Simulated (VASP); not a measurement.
# NaS (Fm-3m) in VASP: single point with PBE

Aim: the single point of NaS with PBE.

All numbers are computed with VASP 6.6.1; they aren't measurements. Logs are shortened: lines on timing, memory, paths and dates and some standing lists are left out, and cuts for length are marked.

## (1) The structure

It takes space group Fm-3m (No. 225, cubic). The conventional cell has a = 5.740 Å, b = 5.740 Å, c = 5.740 Å, α = 90.00°, β = 90.00°, γ = 90.00°. Na (site symmetry m-3m) has 6 S at 2.87 Å as nearest neighbours. Around S (site symmetry m-3m) lie 6 Na at 2.87 Å.

The cell comes from a database or a generator and needn't be the stable form of this composition.

## (2) Single point, PBE

File INCAR:

```
ALGO = Normal ; EDIFF = 1E-7
ENCUT = 520 ; GGA = PE
ISIF = 2 ; ISMEAR = -1
LASPH = True ; LCHARG = True
LELF = True ; LREAL = False
LVHAR = True ; LWAVE = False
NBANDS = 14 ; NELM = 80
PREC = Accurate ; SIGMA = 0.1
```

File KPOINTS:

```
k-points
0
Gamma
  7 7 7
```

File POSCAR:

```
NaS
1.0
    0.0000000000      2.8699900000      2.8699900000
    2.8699900000      0.0000000000      2.8699900000
    2.8699900000      2.8699900000      0.0000000000
Na S
1 1
Direct
    0.0000000000      0.0000000000      0.0000000000
    0.5000000000      0.5000000000      0.5000000000
```

Potentials or basis: VASP PAW PBE potentials, release 64 (Na_pv, S).

On the command line:

```bash
> cat potpaw_PBE.64/Na_pv/POTCAR potpaw_PBE.64/S/POTCAR > POTCAR
> mpirun -np 1 vasp_std > vasp.out
```

OUTCAR:

```text
EDIFF = 1E-7
   ENCUT = 520
   GGA = PE
   ISIF = 2
   ISMEAR = -1
   LASPH = True
   LREAL = False
   NELM = 80
   PREC = Accurate

 ion  position               nearest neighbor table
   1  0.000  0.000  0.000-
   2  0.500  0.500  0.500-

  LATTYP: Found a face centered cubic cell.
 ALAT       =     5.7399800000

  Lattice vectors:

 A1 = (   0.0000000000,   2.8699900000,   2.8699900000)
 A2 = (   2.8699900000,   0.0000000000,   2.8699900000)
 A3 = (   2.8699900000,   2.8699900000,   0.0000000000)

Analysis of symmetry for initial positions (statically):
=====================================================================
 Subroutine PRICEL returns:
 Original cell was already a primitive cell.

 Routine SETGRP: Setting up the symmetry group for a
 face centered cubic supercell.

 Subroutine GETGRP returns: Found 48 space group operations
 (whereof 48 operations were pure point group operations)
 out of a pool of 48 trial point group operations.

The static configuration has the point symmetry O_h .

Analysis of symmetry for dynamics (positions and initial velocities):
=====================================================================
 Subroutine PRICEL returns:
 Original cell was already a primitive cell.

 Routine SETGRP: Setting up the symmetry group for a
 face centered cubic supercell.

 Subroutine GETGRP returns: Found 48 space group operations
 (whereof 48 operations were pure point group operations)
 out of a pool of 48 trial point group operations.

The dynamic configuration has the point symmetry O_h .

 Subroutine INISYM returns: Found 48 space group operations
 (whereof 48 operations are pure point group operations),
 and found     1 'primitive' translations

----------------------------------------------------------------------------------------

                                     Primitive cell

  volume of cell :      47.2793

  direct lattice vectors                    reciprocal lattice vectors
     0.000000000  2.869990000  2.869990000    -0.174216635  0.174216635  0.174216635
     2.869990000  0.000000000  2.869990000     0.174216635 -0.174216635  0.174216635
     2.869990000  2.869990000  0.000000000     0.174216635  0.174216635 -0.174216635

  length of vectors
[... 78 lines left out ...]
   LREAL  =      F    real-space projection
   EDIFFG = 0.1E-05   stopping-criterion for IOM
   NSW    =      0    number of steps for IOM
   IBRION =     -1    ionic relax: 0-MD 1-quasi-New 2-CG
   NFREE  =      0    steps in history (QN), initial steepest desc. (CG)
   ISIF   =      2    stress and relaxation
   ISYM   =      2    0-nonsym 1-usesym 2-fastsym
   POTIM  = 0.5000    time-step for ionic-motion
   TEBEG  =    0.0;   TEEND  =   0.0 temperature during run
   PSTRESS=    0.0 pullay stress
   NELECT =      13.0000    total number of electrons
   NUPDOWN=      -1.0000    fix difference up-down
   EMIN   =  10.00;   EMAX   =-10.00  energy-range for DOS
   EFERMI =   0.00;   METHOD = LEGACY
   ISMEAR =    -1;   SIGMA  =   0.10  broadening in eV -4-tet -1-fermi 0-gaus
   EFERMI_NEDOS =   21; number of points for ismear=-14 and -15
   IALGO  =     38    algorithm
   IMIX   =      4    mixing-type and parameters
     AMIX     =   0.40;   BMIX     =  1.00
     AMIX_MAG =   1.60;   BMIX_MAG =  1.00
  volume/ion in A,a.u.               =      23.64       159.53
  Fermi-wavevector in a.u.,A,eV,Ry     =   1.064549  2.011705 15.418994  1.133264
  Thomas-Fermi vector in A             =   2.200071
   LORBIT       =      0    0 simple, 1 ext, 2 COOP (PROOUT), +10 PAW based schemes
   GGA     = PE    functional components
[... 5 lines left out ...]
 non-spin polarized calculation
  energy-cutoff  :      520.00
  volume of cell :       47.28
 maximum number of plane-waves:      1299
 NGX is ok and might be reduce to    30
   NGX = 15   NGY = 15   NGZ = 15

 number of electron      12.9999996 magnetization

 Free energy of the ion-electron system (eV)
  ---------------------------------------------------
  ext. energy  EPLUGINS =         0.00000000
  ---------------------------------------------------
  free energy    TOTEN  =        -6.08204707 eV

  energy without entropy =       -5.96340936  energy(sigma->0) =       -6.02272822

 E-fermi :   0.2154     XC(G=0):  -8.2243

 val. band max:        0.2124356385   @ k =  -0.1429   0.1429   0.0000
 cond. band min:       0.2571346373   @ k =   0.2857   0.1429   0.0000
 fundamental gap:      0.0446989988
 Fermi energy:         0.2154079736

 k-point     1 :       0.0000    0.0000    0.0000
  band No.  band energies     occupation
      1     -21.4689      2.00000
      2     -21.4689      2.00000
      3     -21.4689      2.00000
      4     -10.7302      2.00000
      5       0.6053      0.03973
      6       0.6053      0.03973
      7       0.6053      0.03973
      8       4.9106      0.00000
      9       9.6436      0.00000
     10       9.6436      0.00000
     11       9.6436      0.00000
     12      11.7444      0.00000
     13      11.7444      0.00000
     14      13.2764      0.00000
[... 309 lines left out ...]
      1     -21.4818      2.00000
      2     -21.4817      2.00000
      3     -21.4753      2.00000
      4     -10.0893      2.00000
      5      -1.0996      2.00000
      6      -1.0181      1.99999
      7      -0.2393      1.97903
      8       7.6100      0.00000
      9       8.4545      0.00000
     10       9.3015      0.00000
     11      10.5786      0.00000
     12      13.6548      0.00000
     13      14.0159      0.00000
     14      16.2598      0.00000

------------------------ aborting loop because EDIFF is reached ----------------------------------------

  FORCE on cell =-STRESS in cart. coord.  units (eV):
  Direction    XX          YY          ZZ          XY          YZ          ZX
  --------------------------------------------------------------------------------------
  -------------------------------------------------------------------------------------
  Total       -0.0938891     -0.0938891     -0.0938891      0.0000000      0.0000000     -0.0000000
  in kB       -3.1816668     -3.1816668     -3.1816668      0.0000000      0.0000000     -0.0000000
  external PRESSURE =      -3.1816668 kB  Pullay stress =       0.0000000 kB

 VOLUME and BASIS-vectors are now :
 -----------------------------------------------------------------------------
  energy-cutoff  :      520.00
  volume of cell :       47.28
      direct lattice vectors                 reciprocal lattice vectors
     0.000000000  2.869990000  2.869990000    -0.174216635  0.174216635  0.174216635
     2.869990000  0.000000000  2.869990000     0.174216635 -0.174216635  0.174216635
     2.869990000  2.869990000  0.000000000     0.174216635  0.174216635 -0.174216635

 POSITION                                       TOTAL-FORCE (eV/Angst)
 -----------------------------------------------------------------------------------
      0.00000      0.00000      0.00000         0.000000      0.000000      0.000000
      2.86999      2.86999      2.86999        -0.000000     -0.000000      0.000000
 -----------------------------------------------------------------------------------
    total drift:                               -0.000000      0.000000      0.000000

  FREE ENERGIE OF THE ION-ELECTRON SYSTEM (eV)
  ---------------------------------------------------
  free  energy   TOTEN  =        -6.0820470723 eV

  energy  without entropy=       -5.9634093597  energy(sigma->0) =       -6.02272822
```

It took 7.5 s on 1 thread of Intel Xeon 6975P-C (Granite Rapids), shared host; peak memory 0.16 GiB.

What came out:

- Free energy: -6.0820 eV
- Pressure: -0.3 GPa
- Band gap on the k mesh: none (metal or under the smearing width)
